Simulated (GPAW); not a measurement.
The system is TiGa.

```xyz
2
Lattice="2.7960 0.0000 0.0000 0.0000 2.7960 0.0000 0.0000 0.0000 3.9529" Properties=species:S:1:pos:R:3 pbc="T T T"
Ga    0.0000    0.0000    0.0000
Ti    1.3980    1.3980    1.9764
```

The cell comes from a database or a generator and needn't be the stable form of this composition.

Base run:

```yaml
Program: GPAW 26.7.0
Functional: PBEsol
Potentials_or_basis: PAW data sets generated in the run's folder for this functional
Cutoff: 600 eV
Basis: pw
k_mesh: 9 × 9 × 7
Occupations: gaussian, width 0.02 eV
Spin: no spin polarisation
```

Its results: band gap on the k mesh none (metal or under the smearing width); pressure -2.3 GPa.

The run is repeated on the same cell with these changes: functional from PBEsol to PBE; potentials or basis from PAW data sets generated in the run's folder for this functional to GPAW PAW data sets (gpaw-data 1.2.1). What comes out?

Band gap on the k mesh none (metal or under the smearing width); pressure 2.7 GPa.

Wall-clock times with 2 atoms in the input: PBE single point, 20 s; PBEsol single point, 22 s. They ran on one thread of Arm Neoverse V1. The times give a sense of scale, and aren't a controlled comparison. The hosts were shared, so the times are rough.
